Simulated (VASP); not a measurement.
# LiHF2 (C2/m) in VASP: notebook, part 2 of 2

VASP 6.6.1.

## (4) Single point, r2SCAN+rVV10

This run uses another cell than the first one, of 8.14 Å³/atom, 0.960 times its volume.

POSCAR reads:

```
LiHF2
1.0
    2.5290708345     -1.4676641083     -0.2560551402
    2.5290708345      1.4676641083     -0.2560551402
   -2.9241986098      0.0000000000      4.6830818687
Li H F
1 1 2
Direct
    0.0000000000      0.0000000000      0.0000000000
    0.0000000000      0.0000000000      0.5000000000
    0.1736309089      0.1736309089      0.7597928987
    0.8263690911      0.8263690911      0.2402071013
```

INCAR.step1 reads:

```
SYSTEM = LiHF2
PREC     = Accurate       ! precision mode
ENCUT    = 520            ! plane-wave cutoff, eV
ISMEAR   = -1             ! smearing method
SIGMA    = 0.03           ! smearing width, eV
LREAL    = .FALSE.        ! projectors in reciprocal space
LASPH    = .TRUE.         ! aspherical terms in the spheres
NELM     = 100            ! most SCF steps
NBANDS   = 17             ! bands
GGA      = PE             ! functional
ALGO     = Normal         ! electronic algorithm
EDIFF    = 1E-4           ! SCF threshold, eV
LWAVE    = .TRUE.         ! write WAVECAR
LCHARG   = .FALSE.        ! write CHGCAR
```

INCAR.step2 reads:

```
SYSTEM = LiHF2
PREC     = Accurate       ! precision mode
ENCUT    = 520            ! plane-wave cutoff, eV
EDIFF    = 1E-7           ! SCF threshold, eV
ISMEAR   = -1             ! smearing method
SIGMA    = 0.03           ! smearing width, eV
LREAL    = .FALSE.        ! projectors in reciprocal space
LASPH    = .TRUE.         ! aspherical terms in the spheres
NELM     = 100            ! most SCF steps
ALGO     = Normal         ! electronic algorithm
ISIF     = 2              ! what is computed and relaxed
LWAVE    = .FALSE.        ! write WAVECAR
LCHARG   = .FALSE.        ! write CHGCAR
METAGGA  = R2SCAN         ! meta-GGA
LMIXTAU  = .TRUE.       
LUSE_VDW = .TRUE.       
IVDW_NL  = 2            
BPARAM   = 11.95        
CPARAM   = 0.0093       
NBANDS   = 17             ! bands
ISTART   = 1
```

KPOINTS reads:

```
Automatic mesh
0
G
  10 10 6
  0 0 0
```

Potentials or basis: VASP PAW PBE potentials, release 64 (Li_sv, H, F).

Command:

```bash
$ cat potpaw_PBE.64/Li_sv/POTCAR potpaw_PBE.64/H/POTCAR potpaw_PBE.64/F/POTCAR > POTCAR
$ cp INCAR.step1 INCAR
$ mpirun -np 1 vasp_std > vasp.out
$ cp INCAR.step2 INCAR
$ mpirun -np 1 vasp_std > vasp.out
```

OUTCAR:

```text
SYSTEM = LiHF2
   PREC = Accurate
   ENCUT = 520
   EDIFF = 1E-7
   ISMEAR = -1
   LREAL = .FALSE.
   LASPH = .TRUE.
   NELM = 100
   ISIF = 2
   METAGGA = R2SCAN
   IVDW_NL = 2
   BPARAM = 11.95
   ISTART = 1

 ion  position               nearest neighbor table
   1  0.000  0.000  0.000-   4 1.99   4 1.99   3 1.99   3 1.99   3 1.99   4 1.99
   2  0.000  0.000  0.500-   3 1.13   4 1.13
   3  0.174  0.174  0.760-   2 1.13   1 1.99   1 1.99   1 1.99
   4  0.826  0.826  0.240-   2 1.13   1 1.99   1 1.99   1 1.99

  Warning from LATTYP: Got some problem with cell dimensions!
  Tried to take original basis but could not verify dimensions!
  LATTYP: Found a base centered monoclinic cell.
 ALAT       =     5.0839998115
 B/A-ratio  =     0.5773659177
 C/A-ratio  =     0.9215498425
 COS(beta)  =    -0.3634771469

  Lattice vectors:

 A1 = (  -2.5290708345,   1.4676641083,   0.2560551402)
 A2 = (  -2.5290708345,  -1.4676641083,   0.2560551402)
 A3 = (   2.1339430592,   0.0000000000,   4.1709715883)

Analysis of symmetry for initial positions (statically):
=====================================================================
 Subroutine PRICEL returns:
 Original cell was already a primitive cell.

 Routine SETGRP: Setting up the symmetry group for a
 base centered monoclinic supercell.

 Subroutine GETGRP returns: Found  4 space group operations
 (whereof  4 operations were pure point group operations)
 out of a pool of  4 trial point group operations.

The static configuration has the point symmetry C_2h.

Analysis of symmetry for dynamics (positions and initial velocities):
=====================================================================
 Subroutine PRICEL returns:
 Original cell was already a primitive cell.

 Routine SETGRP: Setting up the symmetry group for a
[... 128 lines left out ...]
   IMIX   =      4    mixing-type and parameters
     AMIX     =   0.40;   BMIX     =  1.00
     AMIX_MAG =   1.60;   BMIX_MAG =  1.00
  volume/ion in A,a.u.               =       8.14        54.94
  Fermi-wavevector in a.u.,A,eV,Ry     =   1.343496  2.538840 24.558279  1.804983
  Thomas-Fermi vector in A             =   2.471566
   LORBIT       =      0    0 simple, 1 ext, 2 COOP (PROOUT), +10 PAW based schemes
   METAGGA = R2SCAN    functional components
   LHFCALC =     F    Hartree Fock is set to
   AEXX    =    0.0000 exact exchange contribution
   IVDW_NL    =     2    kernel type
   BPARAM     =11.9500
   IVDW    =     0    specifies the selected vdW correction
   LEPSILON=     F    determine dielectric tensor
   LRPA    =     F    only Hartree local field effects (RPA)
 non-spin polarized calculation
  energy-cutoff  :      520.00
  volume of cell :       32.57
 maximum number of plane-waves:       904
 NGX is ok and might be reduce to    24
   NGX = 11   NGY = 11   NGZ = 21

 number of electron      17.9999995 magnetization

 Free energy of the ion-electron system (eV)
  ---------------------------------------------------
  ext. energy  EPLUGINS =         0.00000000
  ---------------------------------------------------
  free energy    TOTEN  =       -21.32119411 eV

  energy without entropy =      -21.32119411  energy(sigma->0) =      -21.32119411

 E-fermi :  -2.5557     XC(G=0):  -9.8693

 val. band max:       -3.2760854970   @ k =   0.0000   0.0000   0.5000
 cond. band min:       5.8946845455   @ k =   0.0000   0.0000   0.0000
 fundamental gap:      9.1707700424
 Fermi energy:        -2.5557498745

 k-point     1 :       0.0000    0.0000    0.0000
  band No.  band energies     occupation
      1     -44.8378      2.00000
      2     -25.5571      2.00000
      3     -24.0710      2.00000
      4      -9.1303      2.00000
      5      -3.6939      2.00000
      6      -3.6935      2.00000
[... 457 lines left out ...]
      4      -8.1314      2.00000
      5      -5.3383      2.00000
      6      -5.0604      2.00000
[... 9 lines left out ...]
     16      18.7024      0.00000
     17      20.3243      0.00000

 [... further k-points ...]

------------------------ aborting loop because EDIFF is reached ----------------------------------------

  FORCE on cell =-STRESS in cart. coord.  units (eV):
  Direction    XX          YY          ZZ          XY          YZ          ZX
  --------------------------------------------------------------------------------------
  -------------------------------------------------------------------------------------
  Total       -0.1676376     -0.1476248      0.0854818      0.0000000      0.0000000      0.0184636
  in kB       -8.2469715     -7.2624382      4.2052981      0.0000000      0.0000000      0.9083188
  external PRESSURE =      -3.7680372 kB  Pullay stress =       0.0000000 kB

 VOLUME and BASIS-vectors are now :
 -----------------------------------------------------------------------------
  energy-cutoff  :      520.00
  volume of cell :       32.57
      direct lattice vectors                 reciprocal lattice vectors
     2.529070835 -1.467664108 -0.256055140     0.211042993 -0.340677405  0.131778953
     2.529070835  1.467664108 -0.256055140     0.211042993  0.340677405  0.131778953
    -2.924198610  0.000000000  4.683081869     0.023078240  0.000000000  0.227945056

 POSITION                                       TOTAL-FORCE (eV/Angst)
 -----------------------------------------------------------------------------------
      0.00000      0.00000      0.00000         0.000000      0.000000      0.000000
     -1.46210      0.00000      2.34154         0.000000      0.000000      0.000000
     -1.34354      0.00000      3.46925         0.010849      0.000000      0.099136
      3.47748      0.00000      0.70172        -0.010849      0.000000     -0.099136
 -----------------------------------------------------------------------------------
    total drift:                               -0.000000      0.000000      0.000000

  FREE ENERGIE OF THE ION-ELECTRON SYSTEM (eV)
  ---------------------------------------------------
  free  energy   TOTEN  =       -21.3211941102 eV

  energy  without entropy=      -21.3211941102  energy(sigma->0) =      -21.32119411
```

Run time: 4.2 min. Hardware: 1 thread of Intel Xeon 6975P-C (Granite Rapids), shared host; peak memory 0.32 GiB.

Results:

| Property | Result |
| --- | --- |
| Free energy | -21.3212 eV |
| Largest force | 0.100 eV/Å |
| Band gap on the k mesh | 9.17 eV, indirect (least direct gap 9.38 eV) |

Forces on the atoms (eV/Å):
```
Li   0.000  0.000  0.000
H    0.000  0.000  0.000
F    0.011  0.000  0.099
F   -0.011  0.000 -0.099
```

Caveat: the cutoff is under 1.25 times the usual one of these potentials, so pressure, stress and relaxed cells hold a basis-set (Pulay) error; the PAW data sets were made with another functional, which shifts forces and pressure a little.

## (5) The runs side by side

```tsv
task	level	cell	k mesh	cutoff (eV)	gap on the mesh (eV)	largest force (eV/Å)
single point	PBEsol	C2/m, 8.48 Å³/atom	8 × 8 × 6	520	8.09	0.06
relaxation of cell and atoms	PBEsol	relaxed	8 × 8 × 6	600	8.14	-
single point	r2SCAN+rVV10	C2/m, 8.14 Å³/atom	10 × 10 × 6	520	9.17	0.10
```

Alike in all rows: potentials or basis VASP PAW PBE potentials, release 64 (Li_sv, H, F); no spin polarisation; smearing fermi-dirac 0.03 eV.

Caveats: the cutoff is under 1.25 times the usual one of these potentials, so pressure, stress and relaxed cells hold a basis-set (Pulay) error; the PAW data sets were made with another functional, which shifts forces and pressure a little.

Total energies depend on the potentials used, so only differences within one code and one set of settings carry meaning.
